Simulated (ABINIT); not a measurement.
# AgBr (Fm-3m) in ABINIT: further runs

Aim: see how the results for AgBr move with the level of theory and the settings. Levels: SOGGA, PW91, revPBE, HCTH407, BLYP+D2. Tasks: band structure, equation of state.

Program: ABINIT 10.8.3 (patched build). These are calculated values, not measurements. Logs are shortened: lines on timing, memory, paths and dates and some standing lists are left out, and cuts for length are marked. The log counts tension as positive stress, the text compression.

### Step 1. The crystal as given

It takes space group Fm-3m (No. 225, cubic). Conventional cell: a = 5.740 Å, b = 5.740 Å, c = 5.740 Å, α = 90.00°, β = 90.00°, γ = 90.00°. Ag (site symmetry m-3m) has 6 Br at 2.87 Å as nearest neighbours. Br (site symmetry m-3m) has 6 Ag at 2.87 Å as nearest neighbours.

### Step 2. Band structure, SOGGA, spin-orbit coupling, no magnetisation

File run.abi:

```
ndtset 2

pp_dirpath "./"
pseudos "Ag.GGA_PBE-JTH.xml, Br.GGA_PBE-JTH.xml"

acell 3*1.0 Angstrom
rprim
     0.0000000000     2.8701500000     2.8701500000
     2.8701500000     0.0000000000     2.8701500000
     2.8701500000     2.8701500000     0.0000000000
ntypat 2
znucl 47 35
natom 2
typat 1 2
xred
     0.0000000000     0.0000000000     0.0000000000
     0.5000000000     0.5000000000     0.5000000000

ecut 17.0
pawecutdg 34.0

ixc -150130

occopt 3
tsmear 0.00183747

nspinor 2
nspden 1
pawspnorb 1

nstep 100

iomode 3
prtwf 0
prteig 0
prtebands 0
prtden1 1

kptopt1 4
ngkpt1 8 8 8
nshiftk1 1
shiftk1 0.0 0.0 0.0
nband1 26
tolvrs1 1.0e-9

iscf2 -2
getden2 1
nband2 34
nbdbuf2 2
tolwfr2 1.0e-12
kptopt2 -9
ndivsm2 5
prteig2 1
kptbounds2
     0.0000000000     0.0000000000     0.0000000000
     0.5000000000     0.0000000000     0.5000000000
     0.5000000000     0.2500000000     0.7500000000
     0.3750000000     0.3750000000     0.7500000000
     0.0000000000     0.0000000000     0.0000000000
     0.5000000000     0.5000000000     0.5000000000
     0.6250000000     0.2500000000     0.6250000000
     0.5000000000     0.2500000000     0.7500000000
     0.5000000000     0.5000000000     0.5000000000
     0.3750000000     0.3750000000     0.7500000000
```

Potentials or basis: JTH PAW PBE v2.0.

Started as:

```
abinit run.abi > log 2>&1
```

run.abo:

```text
.Version 10.8.3 of ABINIT
 DATASET    1 : space group F4 3 2 (#209); Bravais cF (face-center cubic)
================================================================================
 Values of the parameters that define the memory need for DATASET  1.
     intxc =       0    ionmov =       0      iscf =      17    lmnmax =      18
     lnmax =       6     mgfft =      30  mpssoang =       3    mqgrid =    3001
     natom =       2  nloc_mem =       2    nspden =       1   nspinor =       2
    nsppol =       1      nsym =      24    n1xccc =       1    ntypat =       2
    occopt =       3   xclevel =       2
       mpw =        1090          nfft =       27000          nkpt =          32
 PAW method is used; the additional fine FFT grid is defined by:
   mgfftf=        45    nfftf =     91125
================================================================================
================================================================================

 DATASET    2 : space group F4 3 2 (#209); Bravais cF (face-center cubic)
================================================================================
 Values of the parameters that define the memory need for DATASET  2.
     intxc =       0    ionmov =       0      iscf =      -2    lmnmax =      18
     lnmax =       6     mgfft =      30  mpssoang =       3    mqgrid =    3001
     natom =       2  nloc_mem =       2    nspden =       1   nspinor =       2
    nsppol =       1      nsym =      24    n1xccc =       1    ntypat =       2
    occopt =       3   xclevel =       2
       mpw =        1090          nfft =       27000          nkpt =          87
 PAW method is used; the additional fine FFT grid is defined by:
   mgfftf=        45    nfftf =     91125
================================================================================
================================================================================

--------------------------------------------------------------------------------
------------- Echo of variables that govern the present computation ------------
--------------------------------------------------------------------------------
 -outvars: echo values of preprocessed input variables --------
            acell      1.8897261259E+00  1.8897261259E+00  1.8897261259E+00 Bohr
              amu      1.07868200E+02  7.99040000E+01
             ecut      1.70000000E+01 Hartree
           getden1          0
           getden2          1
             iscf1         17
             iscf2         -2
                       outvar_i_n : Printing only first  50 k-points.
              ixc     -150130
           jdtset        1    2
                       outvar_i_n : Printing only first  50 k-points.
           kptopt1          4
           kptopt2         -9
         kptrlatt        8    0    0      0    8    0      0    0    8
          kptrlen1     6.13632632E+01
          kptrlen2     3.00000000E+01
            natom           2
            nband1         26
            nband2         34
           nbdbuf1          0
           nbdbuf2          2
           ndtset           2
           ndivsm1          0
           ndivsm2          5
            ngfft          30      30      30
          ngfftdg          45      45      45
             nkpt1         32
             nkpt2         87
          nspinor           2
            nstep         100
             nsym          24
           ntypat           2
           occopt           3
        pawcpxocc           2
        pawecutdg      3.40000000E+01 Hartree
        pawspnorb           1
         pawxcdev           0
        prtebands           0
           prteig1          0
           prteig2          1
            prtwf           0
            rprim      0.0000000000E+00  2.8701500000E+00  2.8701500000E+00
                       2.8701500000E+00  0.0000000000E+00  2.8701500000E+00
                       2.8701500000E+00  2.8701500000E+00  0.0000000000E+00
           shiftk1     0.00000000E+00  0.00000000E+00  0.00000000E+00
           shiftk2     5.00000000E-01  5.00000000E-01  5.00000000E-01
          spgroup         209
           tolvrs1     1.00000000E-09
           tolvrs2     0.00000000E+00
           tolwfr1     0.00000000E+00
           tolwfr2     1.00000000E-12
           tsmear      1.83747000E-03 Hartree
            typat      1  2
           useylm           1
                       outvars : Printing only first  50 k-points.
           xangst      0.0000000000E+00  0.0000000000E+00  0.0000000000E+00
[... 214 lines left out ...]

--- !DatasetInfo
iteration_state: {dtset: 2, }
dimensions: {natom: 2, nkpt: 87, mband: 34, nsppol: 1, nspinor: 2, nspden: 1, mpw: 1090, }
cutoff_energies: {ecut:  17.0, pawecutdg:  34.0, }
electrons: {nelect:   1.80000000E+01, charge:   0.00000000E+00, occopt:   3.00000000E+00, tsmear:   1.83747000E-03, }
meta: {optdriver: 0, ionmov: 0, optcell: 0, iscf: -2, paral_kgb: 0, }
...

 mkfilename : getden/=0, take file _DEN from output of DATASET   1.

 Real(R)+Recip(G) space primitive vectors, cartesian coordinates (Bohr,Bohr^-1):
 R(1)=  0.0000000  5.4237974  5.4237974  G(1)= -0.0921863  0.0921863  0.0921863
 R(2)=  5.4237974  0.0000000  5.4237974  G(2)=  0.0921863 -0.0921863  0.0921863
 R(3)=  5.4237974  5.4237974  0.0000000  G(3)=  0.0921863  0.0921863 -0.0921863
 Unit cell volume ucvol=  3.1910998E+02 bohr^3
 Angles (23,13,12)=  6.00000000E+01  6.00000000E+01  6.00000000E+01 degrees

 Coarse grid specifications (used for wave-functions):

 getcut: wavevector=  0.0000  0.0000  0.0000  ngfft=  30  30  30
         ecut(hartree)=     17.000   => boxcut(ratio)=   2.10958

 Fine grid specifications (used for densities):

 getcut: wavevector=  0.0000  0.0000  0.0000  ngfft=  45  45  45
         ecut(hartree)=     34.000   => boxcut(ratio)=   2.18539
--------------------------------------------------------------------------------

================================================================================
 Non-SCF case, kpt    1 (  0.00000  0.00000  0.00000), residuals and eigenvalues=
  8.21E-13  9.09E-13  2.80E-13  4.97E-13  1.38E-13  4.47E-13  4.58E-13  4.01E-13
  1.61E-13  9.39E-13  3.00E-13  4.46E-13  1.48E-13  4.41E-13  1.56E-13  1.61E-13
  2.22E-13  5.41E-13  9.78E-14  2.63E-13  3.20E-13  6.87E-13  4.90E-13  5.46E-13
  1.74E-13  5.17E-13  1.31E-13  8.09E-13  5.47E-13  8.14E-13  5.20E-13  3.58E-13
  4.77E-13  2.85E-12
 -5.2966E-01 -5.2966E-01 -8.9183E-02 -8.9183E-02 -8.9183E-02 -8.9183E-02
 -6.9805E-02 -6.9805E-02 -6.9784E-02 -6.9784E-02 -6.9784E-02 -6.9784E-02
 -5.9512E-02 -5.9512E-02 -3.9520E-02 -3.9520E-02 -3.9520E-02 -3.9520E-02
  4.3390E-02  4.3390E-02  3.8424E-01  3.8424E-01  3.8424E-01  3.8424E-01
  3.8692E-01  3.8692E-01  4.2458E-01  4.2458E-01  4.3908E-01  4.3908E-01
[... 1019 lines left out ...]
  3.4751E-01  3.4751E-01  4.1930E-01  4.1930E-01  4.9696E-01  4.9696E-01
  5.9717E-01  5.9717E-01  6.5500E-01  6.5954E-01
 Non-SCF case, kpt   87 (  0.37500  0.37500  0.75000), residuals and eigenvalues=
  1.48E-13  1.96E-13  2.09E-13  2.45E-13  1.48E-13  7.16E-13  7.78E-14  8.28E-13
  3.64E-13  8.20E-13  2.40E-13  5.08E-13  1.89E-13  6.92E-13  1.11E-13  4.26E-13
  8.95E-14  1.39E-13  1.60E-13  2.23E-13  8.65E-14  6.74E-13  1.51E-13  4.92E-13
  2.88E-13  4.64E-13  2.79E-13  8.99E-13  4.26E-13  5.93E-13  2.74E-13  5.34E-13
  2.75E-07  8.38E-07
 -5.1073E-01 -5.1073E-01 -1.3432E-01 -1.3432E-01 -1.2800E-01 -1.2800E-01
 -1.1593E-01 -1.1593E-01 -7.4365E-02 -7.4365E-02 -6.7710E-02 -6.7710E-02
 -5.2169E-02 -5.2169E-02 -4.5234E-02 -4.5234E-02 -1.8413E-02 -1.8413E-02
  1.3052E-01  1.3052E-01  2.6929E-01  2.6929E-01  3.2129E-01  3.2129E-01
  3.5861E-01  3.5861E-01  4.1354E-01  4.1354E-01  5.0416E-01  5.0416E-01
  6.0138E-01  6.0138E-01  6.5616E-01  6.5616E-01

--- !ResultsGS
iteration_state: {dtset: 2, }
comment   : Summary of ground state results
lattice_vectors:
- [  0.0000000,   5.4237974,   5.4237974, ]
- [  5.4237974,   0.0000000,   5.4237974, ]
- [  5.4237974,   5.4237974,   0.0000000, ]
lattice_lengths: [   7.67041,    7.67041,    7.67041, ]
lattice_angles: [ 60.000,  60.000,  60.000, ] # degrees, (23, 13, 12)
lattice_volume:   3.1910998E+02
convergence: {deltae:  0.000E+00, res2:  0.000E+00, residm:  9.985E-13, diffor:  0.000E+00, }
etotal    :  -5.17768368E+01
entropy   :   0.00000000E+00
fermie    :   3.80108934E-02
cartesian_stress_tensor: null
pressure_GPa: null
xred      :
- [  0.0000E+00,   0.0000E+00,   0.0000E+00, Ag]
- [  5.0000E-01,   5.0000E-01,   5.0000E-01, Br]
cartesian_forces: null
force_length_stats: {min: null, max: null, mean: null, }
...

 Integrated electronic density in atomic spheres:
 ------------------------------------------------
 Atom  Sphere_radius  Integrated_density
    1        2.51516          9.64930048
    2        2.20919          4.87494435

================================================================================

 ----iterations are completed or convergence reached----

 Mean square residual over all n,k,spin=   38.684E-14; max=  99.847E-14
 reduced coordinates (array xred) for    2 atoms
       0.000000000000      0.000000000000      0.000000000000
       0.500000000000      0.500000000000      0.500000000000

 cartesian coordinates (angstrom) at end:
    1      0.00000000000000     0.00000000000000     0.00000000000000
    2      2.87015000000000     2.87015000000000     2.87015000000000
 length scales=  1.889726125908  1.889726125908  1.889726125908 bohr
              =  1.000000000000  1.000000000000  1.000000000000 angstroms
 Eigenvalues (hartree) for nkpt=  87  k points:
 kpt#   1, nband= 34, wtk=  1.00000, kpt=  0.0000  0.0000  0.0000 (reduced coord)
  -0.52966   -0.52966   -0.08918   -0.08918   -0.08918   -0.08918   -0.06981   -0.06981
  -0.06978   -0.06978   -0.06978   -0.06978   -0.05951   -0.05951   -0.03952   -0.03952
  -0.03952   -0.03952    0.04339    0.04339    0.38424    0.38424    0.38424    0.38424
   0.38692    0.38692    0.42458    0.42458    0.43908    0.43908    0.46436    0.46436
   0.46436    0.46436
 kpt#   2, nband= 34, wtk=  1.00000, kpt=  0.0357  0.0000  0.0357 (reduced coord)
  -0.52940   -0.52940   -0.09061   -0.09061   -0.08925   -0.08925   -0.07504   -0.07504
  -0.07028   -0.07028   -0.06981   -0.06981   -0.05602   -0.05602   -0.03929   -0.03929
  -0.03911   -0.03911    0.04806    0.04806    0.37741    0.37741    0.38130    0.38130
   0.38420    0.38420    0.42980    0.42980    0.43390    0.43390    0.45626    0.45626
   0.46860    0.46860
 kpt#   3, nband= 34, wtk=  1.00000, kpt=  0.0714  0.0000  0.0714 (reduced coord)
  -0.52864   -0.52864   -0.09612   -0.09612   -0.08945   -0.08945   -0.08211   -0.08211
  -0.07156   -0.07156   -0.06988   -0.06988   -0.05184   -0.05184   -0.03865   -0.03865
  -0.03805   -0.03805    0.06078    0.06078    0.36364    0.36364    0.37443    0.37443
   0.37934    0.37934    0.39805    0.39805    0.45320    0.45320    0.46559    0.46559
[... 491 lines left out ...]
   0.33458    0.33458    0.42922    0.42922    0.49387    0.49387    0.58138    0.58138
   0.62704    0.62704
 kpt#  86, nband= 34, wtk=  1.00000, kpt=  0.3889  0.3889  0.7222 (reduced coord)
  -0.51078   -0.51078   -0.13912   -0.13912   -0.12778   -0.12778   -0.11854   -0.11854
  -0.07338   -0.07338   -0.06749   -0.06749   -0.05154   -0.05154   -0.04292   -0.04292
  -0.01193   -0.01193    0.13994    0.13994    0.26337    0.26337    0.31606    0.31606
   0.34751    0.34751    0.41930    0.41930    0.49696    0.49696    0.59717    0.59717
   0.65500    0.65954
 kpt#  87, nband= 34, wtk=  1.00000, kpt=  0.3750  0.3750  0.7500 (reduced coord)
  -0.51073   -0.51073   -0.13432   -0.13432   -0.12800   -0.12800   -0.11593   -0.11593
  -0.07437   -0.07437   -0.06771   -0.06771   -0.05217   -0.05217   -0.04523   -0.04523
  -0.01841   -0.01841    0.13052    0.13052    0.26929    0.26929    0.32129    0.32129
   0.35861    0.35861    0.41354    0.41354    0.50416    0.50416    0.60138    0.60138
   0.65616    0.65616

== END DATASET(S) ==============================================================
================================================================================

 -outvars: echo values of variables after computation  --------
            acell      1.8897261259E+00  1.8897261259E+00  1.8897261259E+00 Bohr
           etotal1    -5.1776836812E+01
            fcart1    -0.0000000000E+00 -0.0000000000E+00 -0.0000000000E+00
                      -0.0000000000E+00 -0.0000000000E+00 -0.0000000000E+00
            rprim      0.0000000000E+00  2.8701500000E+00  2.8701500000E+00
                       2.8701500000E+00  0.0000000000E+00  2.8701500000E+00
                       2.8701500000E+00  2.8701500000E+00  0.0000000000E+00
           strten1     8.4223068301E-05  8.4223068301E-05  8.4223068301E-05
                       0.0000000000E+00  0.0000000000E+00  0.0000000000E+00
           xangst      0.0000000000E+00  0.0000000000E+00  0.0000000000E+00
                       2.8701500000E+00  2.8701500000E+00  2.8701500000E+00
             xred      0.0000000000E+00  0.0000000000E+00  0.0000000000E+00
                       5.0000000000E-01  5.0000000000E-01  5.0000000000E-01
 Calculation completed.
```

Run time: 2.3 min. Hardware: 1 thread of Arm Neoverse V2, shared host; peak memory 0.2 GiB.

What came out:

```yaml
Free_energy: -1408.9195 eV
Pressure: -2.5 GPa
Band_gap_on_the_k_mesh: 0.39 eV, indirect (least direct gap 2.26 eV)
Band_gap_along_the_path: 0.39 eV, indirect (least direct gap 2.26 eV)
Valence_electrons_inside_the_program's_atomic_spheres: Ag 9.65; Br 4.87
```

Levels at the corners of the path, in eV from the valence-band top:
```tsv
point	band 16	band 17	band 18	band 19	band 20	band 21
Γ	-1.86	-1.86	-1.86	0.39	0.39	9.67
X	-2.29	-2.18	-2.18	1.39	1.39	6.73
W	-2.19	-1.61	-1.61	3.63	3.63	6.87
K	-2.02	-1.29	-1.29	2.76	2.76	6.54
Γ	-1.86	-1.86	-1.86	0.39	0.39	9.67
L	-0.14	0.00	0.00	3.39	3.39	6.42
U	-2.02	-1.29	-1.29	2.76	2.76	6.54
W	-2.19	-1.61	-1.61	3.63	3.63	6.87
L	-0.14	0.00	0.00	3.39	3.39	6.42
K	-2.02	-1.29	-1.29	2.76	2.76	6.54
```

Caveat: the PAW data sets were made with another functional, which shifts forces and pressure a little.

### Step 3. Band structure, PW91

Edit run.abi of step 2 so:

```diff
@@ -1,3 +1,5 @@
+# Datasets: ground state, then fixed potential
 ndtset 2
 
+# Pseudopotentials
 pp_dirpath "./"
@@ -5,7 +7,8 @@
 
-acell 3*1.0 Angstrom
+# Structure
+acell 3*1.0
 rprim
-     0.0000000000     2.8701500000     2.8701500000
-     2.8701500000     0.0000000000     2.8701500000
-     2.8701500000     2.8701500000     0.0000000000
+     0.0000000000     5.4237974366     5.4237974366
+     5.4237974366     0.0000000000     5.4237974366
+     5.4237974366     5.4237974366     0.0000000000
 ntypat 2
@@ -18,2 +21,3 @@
 
+# Plane-wave basis
 ecut 17.0
@@ -21,13 +25,13 @@
 
-ixc -150130
+# Exchange and correlation
+ixc -109134
 
+# Bands and occupations
 occopt 3
-tsmear 0.00183747
+tsmear 0.05 eV
 
-nspinor 2
-nspden 1
-pawspnorb 1
-
+# SCF cycle
 nstep 100
 
+# Output
 iomode 3
@@ -38,3 +42,4 @@
 
-kptopt1 4
+# Dataset 1
+kptopt1 1
 ngkpt1 8 8 8
@@ -42,8 +47,9 @@
 shiftk1 0.0 0.0 0.0
-nband1 26
+nband1 13
 tolvrs1 1.0e-9
 
+# Dataset 2: bands along G-X-W-K-G-L-U-W-L-K
 iscf2 -2
 getden2 1
-nband2 34
+nband2 17
 nbdbuf2 2
@@ -51,3 +57,3 @@
 kptopt2 -9
-ndivsm2 5
+ndivsm2 8
 prteig2 1
```

Potentials or basis: JTH PAW PBE v2.0.

Started as:

```
abinit run.abi > log 2>&1
```

It took 41 s on 1 thread of Arm Neoverse V2, shared host; peak memory 0.14 GiB.

The run converged. Its results:

```yaml
Free_energy: -1412.7626 eV
Pressure: 2.0 GPa
Band_gap_on_the_k_mesh: 0.65 eV, indirect (least direct gap 2.56 eV)
Band_gap_along_the_path: 0.65 eV, indirect (least direct gap 2.56 eV)
Valence_electrons_inside_the_program's_atomic_spheres: Ag 9.67; Br 4.91
```

Levels at the corners of the path, in eV from the valence-band top:
| point | band 5 | band 6 | band 7 | band 8 | band 9 | band 10 | band 11 | band 12 | band 13 | band 14 |
| --- | --- | --- | --- | --- | --- | --- | --- | --- | --- | --- |
| Γ | -2.81 | -2.81 | -1.92 | -1.92 | -1.92 | 0.65 | 9.98 | 9.98 | 9.98 | 11.29 |
| X | -2.82 | -2.65 | -2.40 | -2.40 | -2.30 | 1.58 | 7.09 | 9.08 | 11.06 | 11.06 |
| W | -2.40 | -2.39 | -2.29 | -2.29 | -1.54 | 3.77 | 7.15 | 7.71 | 7.71 | 12.91 |
| K | -2.66 | -2.45 | -2.22 | -2.03 | -1.21 | 2.95 | 6.85 | 8.26 | 9.20 | 10.74 |
| Γ | -2.81 | -2.81 | -1.92 | -1.92 | -1.92 | 0.65 | 9.98 | 9.98 | 9.98 | 11.29 |
| L | -2.50 | -2.50 | -2.16 | 0.00 | 0.00 | 3.74 | 6.56 | 6.79 | 6.79 | 12.31 |
| U | -2.66 | -2.45 | -2.22 | -2.03 | -1.21 | 2.95 | 6.85 | 8.26 | 9.20 | 10.74 |
| W | -2.40 | -2.39 | -2.29 | -2.29 | -1.54 | 3.77 | 7.15 | 7.71 | 7.71 | 12.91 |
| L | -2.50 | -2.50 | -2.16 | 0.00 | 0.00 | 3.74 | 6.56 | 6.79 | 6.79 | 12.31 |
| K | -2.66 | -2.45 | -2.22 | -2.03 | -1.21 | 2.95 | 6.85 | 8.26 | 9.20 | 10.74 |

Caveat: the PAW data sets were made with another functional, which shifts forces and pressure a little.

### Step 4. Band structure, revPBE

Edit run.abi of step 3 so:

```diff
@@ -8,7 +8,7 @@
 # Structure
-acell 3*1.0
+acell 4.059005056 4.059005056 4.059005056 Angstrom
 rprim
-     0.0000000000     5.4237974366     5.4237974366
-     5.4237974366     0.0000000000     5.4237974366
-     5.4237974366     5.4237974366     0.0000000000
+     0.0000000000     0.7071067812     0.7071067812
+     0.7071067812     0.0000000000     0.7071067812
+     0.7071067812     0.7071067812     0.0000000000
 ntypat 2
@@ -22,3 +22,3 @@
 # Plane-wave basis
-ecut 17.0
+ecut 462.593566 eV
 pawecutdg 34.0
@@ -26,3 +26,3 @@
 # Exchange and correlation
-ixc -109134
+ixc 14
 
@@ -40,2 +40,3 @@
 prtebands 0
+enunit 1
 prtden1 1
@@ -57,3 +58,3 @@
 kptopt2 -9
-ndivsm2 8
+ndivsm2 6
 prteig2 1
```

Started as:

```
abinit run.abi > log 2>&1
```

Wall time 31 s (1 thread of Arm Neoverse V2, shared host); peak memory 0.13 GiB.

Results (log left out):

```
Free energy                                           : -1408.6921 eV
Pressure                                              : 4.4 GPa
Band gap on the k mesh                                : 0.79 eV, indirect (least direct gap 2.72 eV)
Band gap along the path                               : 0.79 eV, indirect (least direct gap 2.72 eV)
Valence electrons inside the program's atomic spheres : Ag 9.66; Br 4.92
```

Levels at the corners of the path, in eV from the valence-band top:
```csv
point,band 7,band 8,band 9,band 10,band 11,band 12
Γ,-1.93,-1.93,-1.93,0.79,9.99,9.99
X,-2.37,-2.37,-2.27,1.68,7.15,9.20
W,-2.28,-2.28,-1.51,3.85,7.25,7.79
K,-2.20,-2.00,-1.20,3.04,6.93,8.36
Γ,-1.93,-1.93,-1.93,0.79,9.99,9.99
L,-2.13,0.00,0.00,3.86,6.67,6.85
U,-2.20,-2.00,-1.20,3.04,6.93,8.36
W,-2.28,-2.28,-1.51,3.85,7.25,7.79
L,-2.13,0.00,0.00,3.86,6.67,6.85
K,-2.20,-2.00,-1.20,3.04,6.93,8.36
```

Caveat: the PAW data sets were made with another functional, which shifts forces and pressure a little.

(Continued in part 2 of 2.)
